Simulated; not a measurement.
All numbers below come from DFT PBE, scalar-relativistic, plane waves, PAW.

Structure of BaGaSi:

```
Ba Ga Si
1.0
     4.27016    0.00000    0.00000
    -2.13508    3.69807    0.00000
     0.00000    0.00000    5.13619
Ba Ga Si
1 1 1
Direct
  0.00000 0.00000 0.00000
  0.33333 0.66667 0.50000
  0.66667 0.33333 0.50000
```

Plane waves to 420 eV, a k mesh through Γ of 12×12×8 on the computed 3-atom cell and Gaussian smearing (0.10 eV); no spin polarisation.

Levels along Γ–M–K–Γ–A–L–H–A | L–M | H–K, in eV from the Fermi level, sorted by energy at each point. Points in fractions of the primitive reciprocal vectors: Γ (0.000 0.000 0.000), M (0.500 0.000 0.000), K (0.333 0.333 0.000), A (0.000 0.000 0.500), L (0.500 0.000 0.500), H (0.333 0.333 0.500).
```csv
point,"k (1/Å, with 2π)",band 11,band 12,band 13,band 14,band 15,band 16,band 17
Γ,0.000,-1.54,-1.08,-1.08,-0.23,-0.11,2.84,2.84
-,0.121,-1.76,-1.56,-1.14,-0.14,0.54,2.58,2.88
-,0.243,-2.74,-1.62,-1.29,0.08,1.15,2.55,3.04
-,0.364,-3.70,-1.69,-1.49,0.20,1.27,2.81,3.10
-,0.485,-4.61,-1.75,-1.69,-0.02,1.66,2.16,3.01
-,0.607,-5.43,-1.85,-1.80,-0.30,1.66,2.10,3.11
-,0.728,-6.13,-1.96,-1.82,-0.49,1.34,2.22,3.00
M,0.850,-6.48,-2.00,-1.83,-0.56,1.23,2.22,2.96
-,0.920,-6.47,-2.18,-1.81,-0.37,1.09,2.30,3.13
-,0.990,-6.44,-2.57,-1.76,0.03,0.78,2.54,3.53
-,1.060,-6.41,-3.00,-1.68,0.43,0.48,2.89,3.35
-,1.130,-6.39,-3.39,-1.56,0.08,0.95,2.93,3.41
-,1.200,-6.39,-3.70,-1.43,-0.23,1.41,2.66,3.70
-,1.270,-6.43,-3.89,-1.29,-0.48,1.84,2.40,3.69
K,1.340,-6.46,-3.96,-1.23,-0.58,2.11,2.22,3.61
-,1.480,-6.22,-3.75,-1.42,-0.24,1.82,2.09,3.97
-,1.620,-5.66,-3.26,-1.62,0.41,1.54,1.68,3.92
-,1.760,-4.91,-2.64,-1.72,1.04,1.21,1.65,3.25
-,1.901,-4.02,-1.99,-1.70,0.59,1.69,2.13,2.58
-,2.041,-3.01,-1.64,-1.46,0.19,1.49,2.29,2.98
-,2.181,-1.91,-1.57,-1.16,-0.11,0.68,2.52,2.88
Γ,2.321,-1.54,-1.08,-1.08,-0.23,-0.11,2.84,2.84
-,2.408,-1.73,-1.07,-1.07,-0.09,-0.04,2.69,2.69
-,2.496,-2.13,-1.03,-1.03,-0.05,0.34,2.38,2.38
-,2.583,-2.56,-0.97,-0.97,0.01,0.78,2.09,2.09
-,2.671,-2.96,-0.91,-0.91,0.08,1.22,1.84,1.84
-,2.758,-3.28,-0.84,-0.84,0.15,1.63,1.66,1.66
-,2.845,-3.50,-0.79,-0.79,0.21,1.56,1.56,1.96
A,2.933,-3.57,-0.78,-0.78,0.23,1.52,1.52,2.09
-,3.054,-3.48,-1.51,-0.94,0.74,1.75,1.77,1.87
-,3.175,-3.23,-2.57,-1.30,0.96,1.25,2.38,2.42
-,3.297,-3.57,-2.86,-1.68,0.67,0.95,2.72,3.10
-,3.418,-4.48,-2.41,-2.01,0.18,0.94,3.08,3.65
-,3.539,-5.23,-2.26,-1.95,-0.19,0.95,3.33,4.30
-,3.661,-5.77,-2.41,-1.57,-0.46,0.97,3.35,4.14
L,3.782,-5.98,-2.46,-1.41,-0.57,0.99,3.32,4.04
-,3.852,-6.00,-2.51,-1.38,-0.57,1.10,3.33,4.04
-,3.922,-6.08,-2.63,-1.32,-0.55,1.42,3.36,4.07
-,3.992,-6.21,-2.78,-1.22,-0.51,1.88,3.39,4.10
-,4.062,-6.37,-2.92,-1.13,-0.44,2.43,3.39,4.13
-,4.133,-6.56,-3.02,-1.05,-0.36,3.00,3.31,4.13
-,4.202,-6.73,-3.08,-1.00,-0.30,3.21,3.52,4.06
H,4.273,-6.81,-3.10,-0.98,-0.27,3.16,3.84,3.89
-,4.413,-6.49,-3.03,-1.09,-0.32,3.25,3.35,4.17
-,4.553,-5.82,-2.81,-1.50,-0.26,2.62,3.52,3.87
-,4.693,-4.98,-2.47,-2.07,0.01,2.06,3.11,3.20
-,4.833,-3.99,-2.65,-2.02,0.46,1.60,2.62,2.73
-,4.973,-3.13,-2.87,-1.49,1.07,1.24,2.12,2.43
-,5.113,-3.46,-1.67,-1.00,0.84,1.71,1.78,1.96
A,5.253,-3.57,-0.78,-0.78,0.23,1.52,1.52,2.09
L,5.253,-5.98,-2.46,-1.41,-0.57,0.99,3.32,4.04
-,5.341,-6.01,-2.44,-1.36,-0.61,0.87,3.46,4.05
-,5.428,-6.08,-2.38,-1.27,-0.68,0.62,3.77,4.07
-,5.516,-6.19,-2.29,-1.29,-0.61,0.37,3.92,4.00
-,5.603,-6.30,-2.19,-1.46,-0.46,0.29,3.58,3.67
-,5.690,-6.39,-2.10,-1.64,-0.46,0.53,3.13,3.25
-,5.778,-6.46,-2.02,-1.78,-0.53,0.95,2.55,3.03
M,5.865,-6.48,-2.00,-1.83,-0.56,1.23,2.22,2.96
H,5.865,-6.81,-3.10,-0.98,-0.27,3.16,3.84,3.89
-,5.953,-6.79,-3.15,-0.99,-0.29,3.25,3.85,3.89
-,6.040,-6.74,-3.29,-1.03,-0.33,3.49,3.59,3.70
-,6.127,-6.68,-3.46,-1.07,-0.39,3.16,3.17,3.75
-,6.215,-6.60,-3.65,-1.13,-0.46,2.71,2.77,3.79
-,6.302,-6.53,-3.81,-1.18,-0.53,2.38,2.47,3.71
-,6.389,-6.48,-3.92,-1.21,-0.57,2.18,2.28,3.64
K,6.477,-6.46,-3.96,-1.23,-0.58,2.11,2.22,3.61
```

Spin-orbit coupling is left out, which matters for the bands of heavy elements.

Run time: the PBE single point behind this (3 atoms in its input) needed 74 s of wall time on one thread (processor not recorded). The program was a development build.
